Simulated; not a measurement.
Runs of the program on HgTe (Coloradoite). It takes space group F-43m (No. 216, cubic). Conventional cell: a = 6.429 Å, b = 6.429 Å, c = 6.429 Å, α = 90.00°, β = 90.00°, γ = 90.00°. Hg (site symmetry -43m) has 4 Te at 2.78 Å as nearest neighbours. Te (site symmetry -43m) has 4 Hg at 2.78 Å as nearest neighbours.

| task | level | potentials or basis | cell | cutoff (eV) | points for each segment of the path | gap on the mesh (eV) | pressure (GPa) | relaxed volume (Å³/atom) |
| --- | --- | --- | --- | --- | --- | --- | --- | --- |
| band structure | SVWN5 | built-in PAW | as given | 420 | 14 | none | 0.1 | - |
| relaxation of cell and atoms | RPBE | built-in PAW | relaxed | 420 | - | - | 0.0 | 38.59 |
| band structure | LDA | JTH PAW LDA | as given | 870 | 14 | none | (a) | - |
| relaxation of cell and atoms | r2SCAN+rVV10 | built-in PAW | relaxed | 500 | - | - | 0.0 | (b) |
| relaxation of cell and atoms | revPBE+D3(BJ) | built-in PAW | relaxed | 420 | - | none | 0.0 | 34.60 |

Alike in all rows: no spin polarisation; k mesh 7 × 7 × 7; smearing fermi-dirac 0.05 eV.

Q: Estimate the missing entries.

A: (a) 0.4; (b) 34.75.

Caveats: the PAW data sets come from PBE, with cores solved anew for the run's functional, which leaves a small shift of forces and pressure (some runs); the plane-wave basis is chosen anew once the cell has moved, so the energies of steps on either side of that aren't comparable (some runs); spin-orbit coupling is left out, which moves the levels of the heavy elements (some runs); the volume moved by over 15 % (some runs); the volume moved by +16 % from the deposited cell, more than functionals usually miss (some runs); pairwise dispersion overbinds metals, which lowers pressure and volume (some runs).

A k mesh can miss the band edges, and the runs leave out spin-orbit coupling on Hg, Te.

A gap of «none» marks a metal or a gap under the smearing width.

The runs don't all hold the same shells in valence.

Runs at the PBE level aren't shown here.

Time and hardware: 5 timed runs behind this (inputs of 2 atoms) took 6.4 to 30 s of wall time each (median 8.7 s), on 2 threads of Intel Xeon Platinum 8375C (Ice Lake). Of these: SVWN5 band structure, 6.4 s; LDA band structure, 7.6 s; RPBE cell relaxation, 8.7 s; revPBE+D3(BJ) cell relaxation, 9.2 s. Launch command: `dft run input.yaml --threads 2 --pin off --max-ram 5120MiB --backend cpu --events-out ev --progress --plain --runs-dir out`. This isn't a like-for-like benchmark. The hosts were shared, so the times are rough. The program was a development build.
